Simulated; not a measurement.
**Structure search for HoTe3**

Method: DFT PBE, scalar-relativistic, plane waves, PAW, and for the lanthanide a 4f-in-core norm-conserving potential. All cells share a 690 eV cutoff and Γ-centred k meshes spaced at most about 0.3 Å⁻¹ (about 0.25 or finer for metals, 2π included). No spin polarisation.

Energies over the elements count from the elements' standard structures at the same level, with no fitted energy shifts.

All energies are static (0 K, no zero-point motion). The comparison covers the computed candidates alone. Weakly bound directions are ill-defined at this level, which has no dispersion term (Cmcm), and this can change margins and order among such cells. These runs have no spin–orbit coupling, which can matter for Te. In Im-3m, Fm-3m, Pm-3m an odd number of valence electrons (the lanthanide is held trivalent, its 4f shell in the core) allows no gap without spin; another valence of the lanthanide, a larger cell or a magnetic state could open one. The reference form of Te is held partly by dispersion forces, which this level lacks.

Invented guesses and database cells were relaxed alike, and ends that match in structure were merged. ΔE counts from the first row. Coordination counts Te atoms around Ho (those within 1.25 times the shortest such distance or 1.15 times the sum of covalent radii, 1.27 where that leaves under three; a plus sign parts nearer from farther groups). The ends were matched against large subsets of the Crystallography Open Database and the Materials Project, so a missing match doesn't prove that a structure is unreported.

| # | reached from | type and space group | atoms | Å³/atom | coordination | ΔE (meV/atom) | gap on mesh (eV) | in databases |
| --- | --- | --- | --- | --- | --- | --- | --- | --- |
| 1 | a measured cell (COD) | Cmcm (No. 63) | 8 | 31.3 | Ho 9 | 0 | 0.00 | COD |
| 2 | random cell | Im-3m (No. 229) | 4 | 32.4 | Ho 6 | 368 | 0.00 | no match |
| 3 | Lu3Sc type (P6_3/mmc) | Ni3Sn (D0_19), P6_3/mmc (No. 194) | 8 | 28.5 | Ho 12 | 419 | 0.00 | no match |
| 4 | CeCd3 type (Fm-3m) | BiF3 (D0_3), Fm-3m (No. 225) | 4 | 28.3 | Ho 8+6 | 529 | 0.00 | no match |
| 5 | YPb3 type (Pm-3m) | Cu3Au (L1_2), Pm-3m (No. 221) | 4 | 28.7 | Ho 12 | 563 | 0.00 | no match |

The lowest: Space group Cmcm (No. 63), orthorhombic, a = 4.327 Å, b = 26.709 Å, c = 4.331 Å. Around Ho lie 9 Te at 3.18–3.30 Å; Te on its first site has 5 Ho at 3.18–3.20 Å; Te on its second site is surrounded by 4 Te at 3.06 Å and 2 Ho at 3.30 Å; Te on its third site is surrounded by 4 Te at 3.06 Å and 2 Ho at 3.30 Å. Its energy over the elements is −0.90 eV/atom. It is a structure that the Crystallography Open Database (COD) lists.

```
CELL_PARAMETERS angstrom
2.16343 -13.35432 0.00000
2.16343 13.35432 0.00000
0.00000 0.00000 4.33104
ATOMIC_POSITIONS crystal
Ho 0.82683 0.17317 0.25000
Ho 0.17317 0.82683 0.75000
Te 0.70780 0.29220 0.25000
Te 0.29220 0.70780 0.75000
Te 0.57988 0.42012 0.75000
Te 0.42012 0.57988 0.25000
Te 0.92009 0.07991 0.75000
Te 0.07991 0.92009 0.25000
```

The second: Space group Im-3m (No. 229), cubic, a = 6.375 Å. Ho has 6 Te at 3.19 Å; Te has 2 Ho at 3.19 Å and 4 Te at 3.19 Å. Counting Te atoms around Ho, the first has Ho 9 and the second has Ho 6. Cells relaxed within their symmetry can be saddle points.

```yaml
crystal:
  lattice:
    - [-3.18727, 3.18727, 3.18727]
    - [3.18727, -3.18727, 3.18727]
    - [3.18727, 3.18727, -3.18727]
  atoms:
    - { symbol: Ho, position: [0.00000, 0.00000, 0.00000] }
    - { symbol: Te, position: [0.00000, 0.50000, 0.50000] }
    - { symbol: Te, position: [0.50000, 0.00000, 0.50000] }
    - { symbol: Te, position: [0.50000, 0.50000, 0.00000] }
```

Some types were kept out of the candidates beforehand, so the set may lack a known form.

The lanthanide is trivalent by construction, without f bands, f moments or other valences. The reference runs of the other elements, and any phases without the lanthanide, used 420 eV, which shifts energies against them by under 10 meV/atom. The lanthanide's reference is the lowest of its hcp, dhcp and fcc cells.
